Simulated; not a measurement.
Does relaxation matter for the field gradients of Li6TeO6?

Start: a COD entry, taken as it stands.

Space group R-3:H (No. 148); a = 7.9199, c = 6.9644 Å, γ = 120.00°.

```csv
site,Wyckoff,site symmetry,x,y,z
Li,18f,1,0.2669,0.2367,0.3243
Te,3a,-3.,0.0000,0.0000,0.0000
O,18f,1,0.4441,0.1727,0.4925
```

One atom of each set is listed; the run and its k-mesh use a cell of 13 atoms with edges of 5.13, 5.13, 5.13 Å.

All values are calculated (DFT, PBE, plane waves and PAW (field gradients read without the response of the frozen cores, which leaves them typically 4 to 6 % off), scalar-relativistic, 420 eV cutoff, Γ-centred 5×5×5 k-points, Fermi–Dirac smearing 0.02 eV), not measured.

The largest force at the start is 0.73 eV/Å. Relaxing the ions at fixed cell moves them by 0.026 Å at most (atom 8, O) and 0.019 Å rms. End positions:

Li (0.2667, 0.2361, 0.3252)
Te (0.0000, 0.0000, 0.0000)
O (0.4411, 0.1703, 0.4947)

```json
{"site": "Li", "moved (Å)": "0.008", "first shell before": "5 O at 1.95–2.37 Å; also 2 Li at 2.60 Å", "first shell after": "5 O at 1.95–2.37 Å; also 2 Li at 2.60 Å", "V_zz before (10²¹ V/m²)": "-0.18", "η before": "0.21"}
{"site": "Te", "moved (Å)": "0.000", "first shell before": "6 O at 1.93 Å", "first shell after": "6 O at 1.95 Å", "V_zz before (10²¹ V/m²)": "0.76", "η before": "0.00"}
{"site": "O", "moved (Å)": "0.026", "first shell before": "1 Te at 1.93 Å, 5 Li at 1.95–2.37 Å", "first shell after": "5 Li at 1.95–2.37 Å, 1 Te at 1.95 Å", "V_zz before (10²¹ V/m²)": "10.42", "η before": "0.09"}
```

Question: What are V_zz and η after the relaxation?

Answer: 

```json
{"site": "Li", "V_zz after": "-0.17", "η after": "0.25", "change of V_zz": "+0.01"}
{"site": "Te", "V_zz after": "0.83", "η after": "0.00", "change of V_zz": "+0.07"}
{"site": "O", "V_zz after": "10.96", "η after": "0.09", "change of V_zz": "+0.54"}
```

The largest change of V_zz is on O, from 10.42 to 10.96. In per cent, |V_zz| changes by +9 on Te, +5 on O (all sites that start above 0.5).

Without spin–orbit coupling the gradients at and beside Te can be off by some per cent, at some sites by more.
Before: At this cell the principal stresses reach 5 GPa in size with PBE, which can matter for small gradients.

Of two timed runs behind this (inputs of 13 atoms), the shorter took 12 s of wall time and the longer 31 s, on one thread of Intel Xeon Platinum 8259CL (Skylake/Cascade Lake). Launch command: `dft run input.yaml --threads 1 --pin off --max-ram 3072MiB --backend cpu --events-out ev --progress --plain --runs-dir out`. The hosts were shared, and the program was a development build.
